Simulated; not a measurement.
input.yaml

```yaml
crystal:
  lattice:
    - [1.9474136307, 1.1243397839, 7.208497992]
    - [-1.9474136307, 1.1243397839, 7.208497992]
    - [0.0, -2.2486795678, 7.208497992]
  atoms:
    - { symbol: Sr, position: [0.23145582, 0.23145582, 0.23145582] }
    - { symbol: Sr, position: [0.76854418, 0.76854418, 0.76854418] }
    - { symbol: "N", position: [0.5, 0.5, 0.5] }
    - { symbol: Cl, position: [0.0, 0.0, 0.0] }
basis:
  ecutwfc: 420
kpoints:
  mp_grid: { grid: [9, 9, 9] }
hamiltonian:
  xc: pbe
scf:
  occupations: { method: gaussian, width: 0.02 }
output:
  forces: true
  stress: true
  eigenvalues: true
```

Launched with
```bash
dft run input.yaml --threads 1 --pin off --max-ram 1331MiB --backend cpu --events-out ev --progress --plain --runs-dir out
```

Computed with DFT PBE, scalar-relativistic, plane waves, PAW.

From the run's log, abridged:

```
Pseudopotentials: kind: paw
Pseudopotential: Sr, paw, valence charge 10, recommended cutoff 420 eV (normal)
Pseudopotential: N, paw, valence charge 5, recommended cutoff 420 eV (normal)
Pseudopotential: Cl, paw, valence charge 7, recommended cutoff 420 eV (normal)
Functional definition: PBE
Crystal: 4 atoms, lattice volume = 94.700 Å³
Basis set: ecut = 420 eV, 1873 PW (Γ), FFT grids on a1−a3, a2−a3, a3, exchange–correlation on 54×54×108 points (8 copies of the dense FFT grid, shifted against one another)
Bands: 20, of which v1, the nominal top of the filled ones, is band 16 counted from 1 (15 counted from 0)
Symmetry: 12 space group operations
Space group: R-3m (ITA 166), of the structure as read, at distance tolerance 4.6e-5 Å
k-points: 85 of 729
Initial density: superposition of atomic densities (neutral atoms: chi_scale 0, normalization atom), corrected by the library's trained network
Initial wavefunctions: pseudopotential atomic-orbital guess
Functional: x = pbe(κ = 0.804, μ = 0.21951497), c = pbe(β = 0.06672455)
SCF iter   1: F=—  HF=-8557.613025 eV  |F-HF|=—  |Δ(HF+E_count)|=         —  Δρ=7.24e-4  dr2=2.51e-4  ethr=1.77e-3  ⟨swp⟩=10.5  Hψ=11394  notcnv=0
SCF iter   2: F=—  HF=-8557.615281 eV  |F-HF|=—  |Δ(HF+E_count)|=   2.26e-3  Δρ=4.72e-4  dr2=1.95e-4  ethr=7.84e-7  ⟨swp⟩=3.0  Hψ=5304  notcnv=0
SCF iter   3: F=—  HF=-8557.615406 eV  |F-HF|=—  |Δ(HF+E_count)|=   1.25e-4  Δρ=2.52e-4  dr2=4.18e-5  ethr=6.08e-7  ⟨swp⟩=2.0  Hψ=2695  notcnv=0
SCF iter   4: F=—  HF=-8557.615457 eV  |F-HF|=—  |Δ(HF+E_count)|=   5.13e-5  Δρ=1.22e-4  dr2=1.81e-5  ethr=1.31e-7  ⟨swp⟩=2.2  Hψ=2820  notcnv=0
SCF iter   5: F=—  HF=-8557.615460 eV  |F-HF|=—  |Δ(HF+E_count)|=   3.09e-6  Δρ=4.95e-5  dr2=3.18e-6  ethr=5.66e-8  ⟨swp⟩=2.0  Hψ=2287  notcnv=0
SCF iter   6: F=-8557.615461 eV  HF=-8557.615461 eV  |F-HF|=3.89e-8  |Δ(HF+E_count)|=   5.56e-7  Δρ=6.46e-6  dr2=4.59e-8  ethr=3.13e-10  ⟨swp⟩=5.7  Hψ=10284  notcnv=0
SCF 1 converged in 6 iterations: F = -8557.615461 eV  dr2 = 4.59e-8
SCF converged after 6 iterations
Free energy (F): -8557.615461 eV
Harris-Foulkes:  -8557.615461 eV  (|F-HF|=3.89e-8)
Internal energy: -8557.615461 eV  (E = F + TS)
E sigma→0 (E₀):  -8557.615461 eV
Fermi energy:    8.268576 eV
--- Per-component energies (eV) ---
  E_band       = -177.360752
  E_kinetic    = 781.035802
  E_local      = -1703.256601  (includes V_loc(G=0)·N_el)
  E_nonlocal   = 477.659734
  E_hartree    = 443.978777
  E_xc         = -515.567273
  E_vxc        = -524.725564  (∫ρ·V_xc dr)
  E_paw        = -6174.935598  (= ΣΔE_a)
  E_vpaw       = -96.034484  (= ΣTr[D̂ρ^β])
  E_aug_tail   = 0.000176  (compensation charges beyond the density's cutoff)
  E_ewald      = -1866.530480
  E_smearing   =  0.000000  (= −TS)
--- Forces (eV/Å), atoms counted from 1 ---
  atom   1  Sr     0.00000000     0.00000000    -0.51411925
  atom   2  Sr     0.00000000     0.00000000     0.51411925
  atom   3  N      0.00000000     0.00000000     0.00000000
  atom   4  Cl     0.00000000     0.00000000     0.00000000
--- Stress (GPa, compression-positive) ---
       -0.199219       0.000000       0.000000
        0.000000      -0.199219       0.000000
        0.000000       0.000000      -2.250448
  P = ⅓ Tr σ = -0.8830 GPa (-8.830 kbar)
--- Band table (eV; the first three rows and the last of 85) ---
  k-point 0: bands = ["-26.6940", "-26.6272", "-9.7141", "-8.5799", "-8.5704", "-8.5704", "-8.5033", "-8.5033", "-8.4240", "-3.0919", "2.2788", "3.4723", "3.4723", "6.4212", "7.2988", "7.2988", "9.1449", "10.7816", "11.6982", "11.6982"]
  k-point 1: bands = ["-26.6879", "-26.6248", "-9.6602", "-8.7213", "-8.6612", "-8.5894", "-8.5461", "-8.5082", "-8.2720", "-3.0728", "2.3266", "3.2780", "3.4358", "6.4874", "7.0556", "7.3084", "9.6260", "10.9818", "11.2999", "11.9591"]
  k-point 2: bands = ["-26.6719", "-26.6192", "-9.5180", "-8.9634", "-8.8101", "-8.6330", "-8.5550", "-8.5245", "-8.1852", "-3.0256", "2.4224", "2.8184", "3.3450", "6.6597", "6.8036", "7.3294", "10.3822", "10.6042", "11.6483", "12.0277"]
  k-point 84: bands = ["-26.6862", "-26.6264", "-9.4858", "-9.1407", "-8.6080", "-8.5905", "-8.5512", "-8.5071", "-8.0589", "-3.0974", "2.3802", "3.2710", "3.4428", "6.1472", "7.1520", "7.2563", "10.4870", "10.9044", "11.2194", "11.9661"]
```

Self-consistency was reached.

Run time: the PBE single point behind this (4 atoms in its input) took 5.5 s of wall time on one thread (processor not recorded). The program was a development build.
